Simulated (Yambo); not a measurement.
# TlBr (Pm-3m) in Yambo: notebook, part 2 of 2

Yambo 5.3.0. The steps go on from the part before.

## Step 4: Optical spectrum, PBEsol

optics5.in

```
optics
chi
tddft
Chimod= "LRC"
% BndsRnXd
 1 | 25 |
%
NGsBlkXd= 4 Ry
% LongDrXd
 1 | 1 | 0 |
%
% QpntsRXd
 1 | 1 |
%
% EnRngeXd
 0 | 30 | eV
%
% DmRngeXd
 0.2 | 0.2 | eV
%
ETStpsXd= 200
LRC_alpha= -0.1
```

scf.in

```
&CONTROL
  calculation = 'scf'
  prefix = 'pwscf'
  outdir = './tmp'
  pseudo_dir = './pseudo'
/
&SYSTEM
  ibrav = 0
  A = 3.98
  nat = 2
  ntyp = 2
  ecutwfc = 62
  nbnd = 16
  occupations = 'smearing'
  smearing = 'fd'
  degauss = 0.00367493
  force_symmorphic = .true.
/
&ELECTRONS
  conv_thr = 4d-10
  electron_maxstep = 120
  mixing_beta = 0.5
/
ATOMIC_SPECIES
Tl   204.3800 Tl.upf
Br    79.9040 Br.upf
CELL_PARAMETERS alat
   1.0000000000    0.0000000000    0.0000000000
   0.0000000000    1.0000000000    0.0000000000
   0.0000000000    0.0000000000    1.0000000000
ATOMIC_POSITIONS alat
Tl     0.0000000000    0.0000000000    0.0000000000
Br     0.5000000000    0.5000000000    0.5000000000
K_POINTS automatic
12 12 12 0 0 0
```

nscf.in

```
&CONTROL
  calculation = 'nscf'
  prefix = 'pwscf'
  outdir = './tmp'
  pseudo_dir = './pseudo'
/
&SYSTEM
  ibrav = 0
  A = 3.98
  nat = 2
  ntyp = 2
  ecutwfc = 62
  nbnd = 30
  occupations = 'fixed'
  force_symmorphic = .true.
/
&ELECTRONS
  conv_thr = 1d-08
  diago_full_acc = .true.
  diago_thr_init = 1d-06
/
ATOMIC_SPECIES
Tl   204.3800 Tl.upf
Br    79.9040 Br.upf
CELL_PARAMETERS alat
   1.0000000000    0.0000000000    0.0000000000
   0.0000000000    1.0000000000    0.0000000000
   0.0000000000    0.0000000000    1.0000000000
ATOMIC_POSITIONS alat
Tl     0.0000000000    0.0000000000    0.0000000000
Br     0.5000000000    0.5000000000    0.5000000000
K_POINTS automatic
12 12 12 0 0 0
```

Potentials or basis: PseudoDojo 0.4.1 SR PBEsol standard.

Run with:

```
> OMP_NUM_THREADS=1 pw.x -in scf.in > scf.out
> OMP_NUM_THREADS=1 pw.x -in nscf.in > nscf.out
> cd tmp/pwscf.save; p2y; mv SAVE ../..; cd ../..
> OMP_NUM_THREADS=1 yambo
> OMP_NUM_THREADS=1 yambo -F optics5.in -J optics5 -C optics5_out
```

Yambo's report:

```text
[... sections 02.01 to 02.04 as in the set-up run ...]

  [02.05] Energies & Occupations
  ==============================

  [X] === General ===
  [X] Electronic Temperature                        :  0.000000  0.000000 [eV K]
  [X] Bosonic    Temperature                        :  0.000000  0.000000 [eV K]
  [X] Finite Temperature mode                       : no
  [X] El. density                                   :  0.31723E+24 [cm-3]
  [X] Fermi Level                                   :  5.188848 [eV]

  [X] === Gaps and Widths ===
  [X] Conduction Band Min                           :  1.737556 [eV]
  [X] Valence Band Max                              :  0.000000 [eV]
  [X] Filled Bands                                  :  10
  [X] Empty Bands                                   :  11  30
  [X] Direct Gap                                    :  1.737556 [eV]
  [X] Direct Gap localized at k                     :   7
  [X] Indirect Gap                                  :  1.737556 [eV]
  [X] Indirect Gap between kpts                     :   7   7
  [X] Last valence band width                       :  1.961141 [eV]
  [X] 1st conduction band width                     :  5.140982 [eV]

 [03] Transferred momenta grid and indexing
 ==========================================

 IBZ Q-points                                      :   84
 BZ  Q-points                                      :  1728

 K/Q-points units:
 rlu = crystal or reduced units; cc = cartesian coordinates; iku = interal k-units

 Q [ 1]         [rlu]:  0.000000  0.000000  0.000000
 Q [ 2]         [rlu]:  0.000000  0.000000  0.083333
 Q [ 3]         [rlu]:  0.000000  0.000000  0.166667
 Q [ 4]         [rlu]:  0.000000  0.000000  0.250000
 Q [ 5]         [rlu]:  0.000000  0.000000  0.333333
 Q [ 6]         [rlu]:  0.000000  0.000000  0.416667
 Q [ 7]         [rlu]:  0.000000  0.000000 -0.500000
 Q [ 8]         [rlu]:  0.000000  0.083333  0.083333
 Q [ 9]         [rlu]:  0.000000  0.083333  0.166667
 Q [10]         [rlu]:  0.000000  0.083333  0.250000
 Q [11]         [rlu]:  0.000000  0.083333  0.333333
 Q [12]         [rlu]:  0.000000  0.083333  0.416667
 Q [13]         [rlu]:  0.000000  0.083333 -0.500000
 Q [14]         [rlu]:  0.000000  0.166667  0.166667
 Q [15]         [rlu]:  0.000000  0.166667  0.250000
[... 33 lines left out ...]
 Q [49]         [rlu]:  0.083333 -0.500000 -0.500000
 Q [50]         [rlu]:  0.166667  0.166667  0.166667

 Remaining 34 points informations can be written running with -fatlog

 [WARNING] [Xd] User bands 1-25 break level degeneracy

 [04] Dipoles
 ============

  [04.01] Setup: observables and procedures
  =========================================

  [WF-Oscillators/G space/Transverse up loader] Normalization (few states)  min/max  :  0.13654E-16   1.0000

  [WR./optics5//ndb.dipoles]------------------------------------------------------
   Brillouin Zone Q/K grids (IBZ/BZ)                :    84  1728    84  1728
   RL vectors                                       :   4553 [WF]
   Fragmentation                                    : yes
   Electronic Temperature                           :  0.000000 [K]
   Bosonic    Temperature                           :  0.000000 [K]
   DIP band range                                   :   1  25
   DIP band range limits                            :  10  11
   DIP e/h energy range                             : -1.000000 -1.000000 [eV]
   RL vectors in the sum                            :   4553
   [r,Vnl] included                                 : yes
   Bands ordered                                    : yes
   Direct v evaluation                              : no
   Approach used                                    : G-space v
   Dipoles computed                                 : R V P [G-space]
   Wavefunctions                                    : Perdew, Burke & Ernzerhof SOL(X)+Perdew, Burke & Ernzerhof SOL(C)

  [WARNING] [r,Vnl^pseudo] included in position and velocity dipoles.

  [WARNING] In case H contains other non local terms, these are neglected

 [05] Optics
 ===========

 [X-CG] R(p) Tot o/o(of R):    9946  259200     100
```

o-optics5.eel_q1_inv_LRC_dyson:

```text
# Electron Energy Loss @ Q(1):  0.707106781     0.707106781      0.00000000    [q->0 direction]
#
# [ X ] Hartree size                              :   81
# [GEN] GF Energies                               : Perdew, Burke & Ernzerhof SOL(X)+Perdew, Burke & Ernzerhof SOL(C)
# [GEN] Green`s Function                          : T-ordered
#
# [GEN] Gauge                                     : Length
# [GEN] [r,Vnl] included                          : yes
#
#    E[1] [eV]          Im(eel)            Re(eel)            Im(eel_o)          Re(eel_o)
#
        0.000000           0.005733          -0.167335           0.005176          -0.146577
        0.150754           0.005750          -0.167168           0.005191          -0.146434
        0.301508           0.005804          -0.166664           0.005233          -0.146004
        0.452261           0.005896          -0.165817           0.005307          -0.145281
        0.603015           0.006032          -0.164614           0.005415          -0.144256
        0.753769           0.006221          -0.163037           0.005565          -0.142914
[... 192 lines left out ...]
        29.84925           0.439678          -0.947543           1.265532          -1.577008
        30.00000           0.456590          -0.916404           1.250861          -1.682607
#
```

Wall time 5.4 min (1 thread of Intel Xeon at 2.50GHz (Skylake/Cascade Lake), shared host); peak memory 0.61 GiB.

Results:

- Band gap on the k mesh, mean-field level: 1.74 eV, direct
- Absorption peak: 4.82 eV
- Electronic dielectric constant along the field: 5.97
- Electronic dielectric constant along the field, independent particles: 6.81
- Peak of the energy-loss function: 23.7 eV

Dielectric function (along the field direction of the input):
```tsv
energy (eV)	real part	imaginary part
0.30	5.99	0.21
0.90	6.20	0.25
1.51	6.72	0.43
2.26	7.72	1.36
2.86	7.93	2.50
3.62	7.20	5.03
4.22	6.71	8.23
4.97	1.15	8.86
5.58	-0.58	5.98
6.33	-0.35	3.92
6.93	-0.63	3.23
7.69	-0.73	1.86
8.29	0.49	1.74
9.05	0.50	1.99
9.65	-0.04	2.16
10.40	-0.06	1.46
11.01	0.31	1.08
11.76	0.39	1.02
12.36	0.51	0.93
13.12	0.84	1.00
13.72	0.79	1.20
14.47	0.65	1.06
15.08	0.69	1.03
15.83	0.62	1.09
16.43	0.74	1.09
17.19	0.32	1.21
17.79	0.22	0.81
18.54	0.42	0.67
19.15	0.46	0.56
19.90	0.64	0.51
```

Energy-loss function:
```tsv
energy (eV)	loss
0.0	0.006
1.4	0.008
2.6	0.035
3.9	0.060
5.3	0.140
6.5	0.256
7.8	0.598
9.2	0.466
10.4	0.683
11.8	0.855
13.1	0.587
14.3	0.700
15.7	0.665
16.9	0.684
18.2	1.171
19.6	0.913
20.8	0.726
22.2	0.750
23.5	1.499
24.7	1.139
26.1	0.759
27.4	0.659
28.6	0.471
30.0	0.457
```

Caveat: the long-range kernel's strength is typed, not fitted to the crystal's screening; independent-particle spectra lack excitons; spin-orbit coupling is left out, which as a rule narrows the gap of such compounds by several tenths of an eV.

## Step 5: Optical spectrum, PBEsol

optics6.in

```
optics
chi
Chimod= "HARTREE"
% BndsRnXd
 1 | 15 |
%
NGsBlkXd= 4 Ry
% LongDrXd
 1 | 1 | 0 |
%
% QpntsRXd
 1 | 1 |
%
% EnRngeXd
 0 | 10 | eV
%
% DmRngeXd
 0.2 | 0.2 | eV
%
ETStpsXd= 300
```

scf.in is that of step 4.

nscf.in is that of step 4.

Potentials or basis: PseudoDojo 0.4.1 SR PBEsol standard.

Run with:

```
> OMP_NUM_THREADS=1 pw.x -in scf.in > scf.out
> OMP_NUM_THREADS=1 pw.x -in nscf.in > nscf.out
> cd tmp/pwscf.save; p2y; mv SAVE ../..; cd ../..
> OMP_NUM_THREADS=1 yambo
> OMP_NUM_THREADS=1 yambo -F optics6.in -J optics6 -C optics6_out
```

Yambo's report:

```text
[... sections 02.01 to 02.04 as in the set-up run ...]

  [02.05] Energies & Occupations
  ==============================

  [X] === General ===
  [X] Electronic Temperature                        :  0.000000  0.000000 [eV K]
  [X] Bosonic    Temperature                        :  0.000000  0.000000 [eV K]
  [X] Finite Temperature mode                       : no
  [X] El. density                                   :  0.31723E+24 [cm-3]
  [X] Fermi Level                                   :  5.188848 [eV]

  [X] === Gaps and Widths ===
  [X] Conduction Band Min                           :  1.737556 [eV]
  [X] Valence Band Max                              :  0.000000 [eV]
  [X] Filled Bands                                  :  10
  [X] Empty Bands                                   :  11  30
  [X] Direct Gap                                    :  1.737556 [eV]
  [X] Direct Gap localized at k                     :   7
  [X] Indirect Gap                                  :  1.737556 [eV]
  [X] Indirect Gap between kpts                     :   7   7
  [X] Last valence band width                       :  1.961141 [eV]
  [X] 1st conduction band width                     :  5.140982 [eV]

 [03] Transferred momenta grid and indexing
 ==========================================

 IBZ Q-points                                      :   84
 BZ  Q-points                                      :  1728

 K/Q-points units:
 rlu = crystal or reduced units; cc = cartesian coordinates; iku = interal k-units

 Q [ 1]         [rlu]:  0.000000  0.000000  0.000000
 Q [ 2]         [rlu]:  0.000000  0.000000  0.083333
 Q [ 3]         [rlu]:  0.000000  0.000000  0.166667
 Q [ 4]         [rlu]:  0.000000  0.000000  0.250000
 Q [ 5]         [rlu]:  0.000000  0.000000  0.333333
 Q [ 6]         [rlu]:  0.000000  0.000000  0.416667
 Q [ 7]         [rlu]:  0.000000  0.000000 -0.500000
 Q [ 8]         [rlu]:  0.000000  0.083333  0.083333
 Q [ 9]         [rlu]:  0.000000  0.083333  0.166667
 Q [10]         [rlu]:  0.000000  0.083333  0.250000
 Q [11]         [rlu]:  0.000000  0.083333  0.333333
 Q [12]         [rlu]:  0.000000  0.083333  0.416667
 Q [13]         [rlu]:  0.000000  0.083333 -0.500000
 Q [14]         [rlu]:  0.000000  0.166667  0.166667
 Q [15]         [rlu]:  0.000000  0.166667  0.250000
[... 33 lines left out ...]
 Q [49]         [rlu]:  0.083333 -0.500000 -0.500000
 Q [50]         [rlu]:  0.166667  0.166667  0.166667

 Remaining 34 points informations can be written running with -fatlog

 [WARNING] [Xd] User bands 1-15 break level degeneracy

 [04] Dipoles
 ============

  [04.01] Setup: observables and procedures
  =========================================

  [WF-Oscillators/G space/Transverse up loader] Normalization (few states)  min/max  :  0.34868E-16   1.0000

  [WR./optics6//ndb.dipoles]------------------------------------------------------
   Brillouin Zone Q/K grids (IBZ/BZ)                :    84  1728    84  1728
   RL vectors                                       :   4553 [WF]
   Fragmentation                                    : yes
   Electronic Temperature                           :  0.000000 [K]
   Bosonic    Temperature                           :  0.000000 [K]
   DIP band range                                   :   1  15
   DIP band range limits                            :  10  11
   DIP e/h energy range                             : -1.000000 -1.000000 [eV]
   RL vectors in the sum                            :   4553
   [r,Vnl] included                                 : yes
   Bands ordered                                    : yes
   Direct v evaluation                              : no
   Approach used                                    : G-space v
   Dipoles computed                                 : R V P [G-space]
   Wavefunctions                                    : Perdew, Burke & Ernzerhof SOL(X)+Perdew, Burke & Ernzerhof SOL(C)

  [WARNING] [r,Vnl^pseudo] included in position and velocity dipoles.

  [WARNING] In case H contains other non local terms, these are neglected

 [05] Optics
 ===========

 [X-CG] R(p) Tot o/o(of R):    3550   86400     100
```

Wall time 4.7 min (1 thread of Intel Xeon at 2.50GHz (Skylake/Cascade Lake), shared host); peak memory 0.5 GiB.

Results:

* Band gap on the k mesh, mean-field level: 1.74 eV, direct
* Absorption peak: 4.78 eV
* Electronic dielectric constant along the field: 5.69
* Electronic dielectric constant along the field, independent particles: 6.52

Dielectric function (along the field direction of the input):
```csv
energy (eV),real part,imaginary part
0.27,5.71,0.19
0.50,5.75,0.20
0.74,5.83,0.21
1.00,5.96,0.24
1.24,6.12,0.28
1.51,6.38,0.39
1.74,6.60,0.58
2.01,6.99,0.78
2.24,7.27,1.18
2.51,7.45,1.95
2.74,7.38,2.17
3.01,7.94,2.59
3.24,8.17,3.65
3.51,7.18,4.74
3.75,7.39,4.51
3.98,7.81,6.02
4.25,6.79,7.57
4.48,5.37,8.60
4.75,3.67,9.17
4.98,1.89,8.83
5.25,-0.24,7.69
5.48,-0.12,6.44
5.75,-0.65,5.86
5.99,-0.97,4.74
6.25,-0.30,4.16
6.49,-0.32,4.16
6.76,-0.59,3.93
6.99,-0.61,3.53
7.22,-0.66,3.41
7.49,-1.20,2.91
7.73,-0.98,2.04
7.99,-0.25,1.63
8.23,0.25,1.80
8.49,0.44,2.07
8.73,0.24,2.26
9.00,0.39,2.11
9.23,0.33,2.29
9.50,0.25,2.57
9.73,-0.31,2.48
10.00,-0.35,1.98
```

Caveat: these spectra lack excitons; spin-orbit coupling is left out, which as a rule narrows the gap of such compounds by several tenths of an eV. A k mesh can miss the band edges.

## Step 6: The runs side by side

| direction of the field or of q to 0 | broadening | kernel | top of the energy range | energy points | other keys | gap on the mesh (eV) |
| --- | --- | --- | --- | --- | --- | --- |
| x + y + z | 0.1 eV | none (independent particles) | 15 eV | 150 | - | 1.74 |
| x + y | 0.2 eV | Hartree (RPA with local fields) | 20 eV | 300 | - | 1.74 |
| x + y | 0.2 eV | long-range correction | 30 eV | 200 | several, not listed | 1.74 |
| x + y | 0.2 eV | Hartree (RPA with local fields) | 10 eV | 300 | several, not listed | 1.74 |

Alike in all rows: task optical spectrum; level PBEsol; potentials or basis PseudoDojo 0.4.1 SR PBEsol standard; no spin polarisation; cell as given; k mesh 12 × 12 × 12; cutoff (eV) 844; smearing fixed.

Caveats: spin-orbit coupling is left out, which as a rule narrows the gap of such compounds by several tenths of an eV; independent-particle spectra lack excitons (some runs); these spectra lack excitons (some runs); the long-range kernel's strength is typed, not fitted to the crystal's screening (some runs).

Total energies depend on the potentials used, so only differences within one code and one set of settings carry meaning.
